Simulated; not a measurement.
## ZnPt$_{3}$: enthalpy against pressure

ZnPt$_{3}$, Pm-3m, a = 3.875 Å. The structure is a COD entry; whether it is the stable form wasn't checked. The program: PBEsol, PAW, 420 eV, Γ-centred 12×12×12 mesh on 4 atoms, Gaussian smearing 0.10 eV; no spin polarisation. Cell and atoms are relaxed at each pressure, and no other structure is tried, so the rows at high pressure may lie past a change of phase. y is the enthalpy over the state at zero pressure; there V0 = 14.543 Å³/atom. The pressures are the targets, met within 0.05 GPa.

| P (GPa) | y (eV/atom) |
| --- | --- |
| -3.0 | -0.2740 |
| 0.0 | 0.0000 |
| 3.0 | 0.2706 |
| 8.0 | ? |
| 15.0 | 1.3243 |
| 30.0 | 2.5876 |
| 60.0 | 4.9804 |

**Question.** Fit y = c1 P + c2 P² + c3 P³ to the other rows, say what c1 and c2 mean, and predict the missing value.

**Answer.** Least squares on the rows shown. y = 0.090664 P − 0.00016672 P² + 6.5173×10⁻⁷ P³. Since dH/dP = V, c1 is V0: 0.090664 eV/GPa × 160.2 = 14.524 Å³ against 14.543; c2 = −V0/(2B0) gives B0 = 272 GPa, where a Birch–Murnaghan fit to the volumes of the same runs (not shown) gives 246 GPa: a cubic over this range folds the higher terms into c2. At P = 8.0 the fit asked for gives 0.7150 eV/atom. The run gave 0.7149 eV/atom, so the fit is 0.0001 eV/atom too high, within the rms miss on the fitted rows (0.0003 eV/atom).

Spin–orbit coupling is left out, which can shift energies with elements as heavy as these.

Cost: 7 of the runs behind this (inputs of 4 atoms) needed 18 to 86 s of wall time each (median 20 s), on one thread of Arm Neoverse N1 or Intel Xeon 6975P-C (Granite Rapids). Among them: PBEsol cell relaxation, 86 s. Launch command of the longest: `dft run input.yaml --threads 1 --pin off --max-ram 3072MiB --backend cpu --events-out ev --progress --plain --runs-dir out`. The hosts were shared with other jobs. The program was a development build.
